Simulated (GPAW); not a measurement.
A run of GPAW 26.7.0 is set up as follows.

The input run.py:

```python
import numpy as np
from ase import Atoms
from ase.dft.bandgap import bandgap
from ase.io import write
from gpaw import GPAW, PW
from gpaw.response.df import DielectricFunction

atoms = Atoms(['Pt', 'Ag'],
              cell=[[2.7262339901, 0.0, 0.0],
                    [-1.363116995, 2.3609878921, 0.0],
                    [0.0, 0.0, 4.6972198935]],
              scaled_positions=[[0.6666666667, 0.3333333333, 0.0],
                                [0.0, 0.0, 0.5]],
              pbc=True)

calc = GPAW(mode=PW(500),
            xc='LDA',
            kpts={'size': (9, 9, 5), 'gamma': True},
            occupations={'name': 'fermi-dirac', 'width': 0.05},
            nbands=30,
            convergence={'density': 1e-06},
            maxiter=150,
            txt='gpaw.txt')
atoms.calc = calc
energy = atoms.get_potential_energy()
calc.write('gs.gpw')
write('result.traj', atoms)
print(f'Energy: {energy:.6f} eV')
print('Fermi level:', round(calc.get_fermi_level(), 4), 'eV')
print(f'Gap: {bandgap(calc)[0]:.4f} eV, direct: {bandgap(calc, direct=True)[0]:.4f} eV')

dense = calc.fixed_density(kpts={'size': (19, 19, 10), 'gamma': True},
                           nbands=55, convergence={'bands': 49, 'eigenstates': 1e-7},
                           update_fermi_level=True, txt='dense.txt')
dense.write('dense.gpw', mode='all')

df = DielectricFunction('dense.gpw', frequencies={'type': 'nonlinear', 'domega0': 0.05, 'omega2': 10},
                        eta=0.2, ecut=50, nbands=49, txt='df.txt')
for i, q_c in enumerate([[0.2631578947, 0.2631578947, 0.0], [0.3157894737, 0.3157894737, 0.0]]):
    eels0, eels = df.get_eels_spectrum(xc='RPA', q_c=q_c, filename=f'eels_{i}.csv')
    q = np.linalg.norm(2 * np.pi * np.array(q_c) @ atoms.cell.reciprocal())
    w = df.get_frequencies()
    print(f'|q| = {q:.4f} 1/A: loss peak at {w[eels[w < 45].argmax()]:.3f} eV (below 45 eV)')
```

Potentials or basis: the program's PAW data sets (release 1.2.1) made for this functional, pw.

Run with:

```bash
$ OMP_NUM_THREADS=1 python run.py
```

**Question.** What does it give for the band gap on the k mesh?

**Answer.** None (metal or under the smearing width).

Caveat: the highest transitions drop out of the frequency grid; the Lanczos chain is short for so many electrons, so humps in the spectrum may be artefacts. Spin-orbit coupling is left out, which matters for the levels of Pt.

Timing: the GPAW run behind this (2 atoms in its input) needed 4.3 min (wall time) on one thread of Arm Neoverse V2. The host was shared with other jobs.
